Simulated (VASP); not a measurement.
Te2Pd (Merenskyite), 3 atoms in the cell. Symmetry: P-3m1, No. 164, trigonal system. Conventional cell: a = 4.048 Å, b = 4.048 Å, c = 5.123 Å, α = 90.00°, β = 90.00°, γ = 120.00°. Around Te (site symmetry 3m) lie 3 Pd at 2.71 Å. Pd (site symmetry -3m) has 6 Te at 2.71 Å as nearest neighbours.  The cell isn't the ideal one: a relaxed cell with its volume scaled by 0.98.

| Property | Result |
| --- | --- |
| Program | VASP 6.6.1 |
| Task | relaxation of shape and atoms at fixed volume |
| Functional | rev-vdW-DF2 |
| Potentials or basis | VASP PAW PBE potentials, release 64 (Te, Pd) |
| Cutoff | 600 eV |
| k mesh | 12 × 12 × 7 |
| Occupations | methfessel-paxton, width 0.1 eV |
| Spin | no spin polarisation |
| Further INCAR settings | ALGO = Fast; EDIFF = 1e-07; IBRION = 2; EDIFFG = -0.01; NSW = 40; ISIF = 4 |

Potentials or basis: VASP PAW PBE potentials, release 64 (Te, Pd).

The run is started by

```sh
$ cat potpaw_PBE.64/Te/POTCAR potpaw_PBE.64/Pd/POTCAR > POTCAR
$ mpirun -np 1 vasp_std > vasp.out
```

Hardware: 1 thread of AMD EPYC 9R45 96-Core Processor (Zen 5), with other jobs on the host.

Question: How long does it take, and how much memory?

Answer: It took 3.7 min on 1 thread of AMD EPYC 9R45 96-Core Processor (Zen 5) (shared host), peak memory 0.54 GiB. Counts: scf iterations 36, k points 112, ion steps 4.
